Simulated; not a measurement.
Straining Cd$_{2}$Hg

These are results of an electronic-structure code, DFT PBE, scalar-relativistic, plane waves, PAW, not measurements. Settings: 420 eV cutoff, 10×10×4 k-mesh, Gaussian smearing of 0.10 eV, no spin polarisation.

The relaxed crystal:

```
CELL_PARAMETERS angstrom
4.03532 0.00000 0.00000
0.00000 4.03532 0.00000
0.00000 0.00000 8.80662
ATOMIC_POSITIONS crystal
Cd 0.00000 0.00000 0.33369
Cd 0.50000 0.50000 0.16631
Cd 0.50000 0.50000 0.83369
Cd 0.00000 0.00000 0.66631
Hg 0.00000 0.00000 0.00000
Hg 0.50000 0.50000 0.50000
```

Deformation: shear that moves c along a by the strain times its height over the a-b plane, the cell held and the atoms relaxed, all within the symmetry that the strain leaves. Energies are extrapolated to zero smearing. On this cell's mesh the reference holds a stress of up to 0.32 GPa.

Spin–orbit coupling is left out, which can shift energies with elements as heavy as these.

Q: Give the structure at +6.0 %.

A:
```
CELL_PARAMETERS angstrom
4.03532 0.00000 0.00000
0.00000 4.03532 0.00000
0.52840 0.00000 8.80662
ATOMIC_POSITIONS crystal
Cd 0.99718 0.00000 0.33327
Cd 0.50282 0.50000 0.16673
Cd 0.49718 0.50000 0.83327
Cd 0.00282 0.00000 0.66673
Hg 0.00000 0.00000 0.00000
Hg 0.50000 0.50000 0.50000
```
Space group C2/m (12), 4.4 meV/atom over the relaxed crystal.

Wall times with 6 atoms in the input, where recorded: PBE single point, 23 s; PBE relaxation (4 runs), 1.7 min each. They ran on one thread (processor not recorded). The times give a sense of scale, and aren't a controlled comparison. The program was a development build.
